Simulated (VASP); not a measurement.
A run of VASP 6.6.1 is set up as follows.

The input POSCAR:

```
TlCl
1.0
    0.0000000000      3.2195507644      3.2195507644
    3.2195507644      0.0000000000      3.2195507644
    3.2195507644      3.2195507644      0.0000000000
Tl Cl
1 1
Direct
    0.0000000000      0.0000000000      0.0000000000
    0.5000000000      0.5000000000      0.5000000000
```

Contents of INCAR.step1:

```
PREC = Accurate ; ENCUT = 520
EDIFF = 1E-5 ; ISMEAR = -1
SIGMA = 0.05 ; LREAL = F
LASPH = T ; NELM = 100
ALGO = Normal ; ISIF = 2
LWAVE = T ; LCHARG = F
NBANDS = 17 ; GGA = PE
```

Contents of INCAR.step2:

```
PREC = Accurate ; ENCUT = 520
EDIFF = 1E-6 ; ISMEAR = -1
SIGMA = 0.05 ; LREAL = F
LASPH = T ; NELM = 100
ALGO = Normal ; ISIF = 2
LWAVE = F ; LCHARG = F
GGA = PE ; LHFCALC = T
HFSCREEN = 0.2 ; AEXX = 0.2
PRECFOCK = Fast ; NBANDS = 17
ISTART = 1
```

File KPOINTS:

```
regular mesh
0
Gamma
  4 4 4
```

Potentials or basis: VASP PAW PBE potentials, release 64 (Tl_d, Cl).

Run with:

```console
$ cat potpaw_PBE.64/Tl_d/POTCAR potpaw_PBE.64/Cl/POTCAR > POTCAR
$ cp INCAR.step1 INCAR
$ mpirun -np 1 vasp_std > vasp.out
$ cp INCAR.step2 INCAR
$ mpirun -np 1 vasp_std > vasp.out
```

Estimate the pressure.

0.7 GPa.

Estimate the band gap on the k mesh.

3.04 eV, direct.

Caveat: the k mesh is coarse (spacing up to 0.42 Å⁻¹), so the values aren't converged, least of all with exact exchange; the PAW data sets were made with another functional, which shifts forces and pressure a little; spin-orbit coupling is left out, which as a rule narrows the gap of such compounds by several tenths of an eV. A k mesh can miss the band edges.

The HSE(alpha single point behind this (2 atoms in its input) took 1.7 min of wall time on one MPI rank of Intel Xeon 6975P-C (Granite Rapids). The host was shared with other jobs.
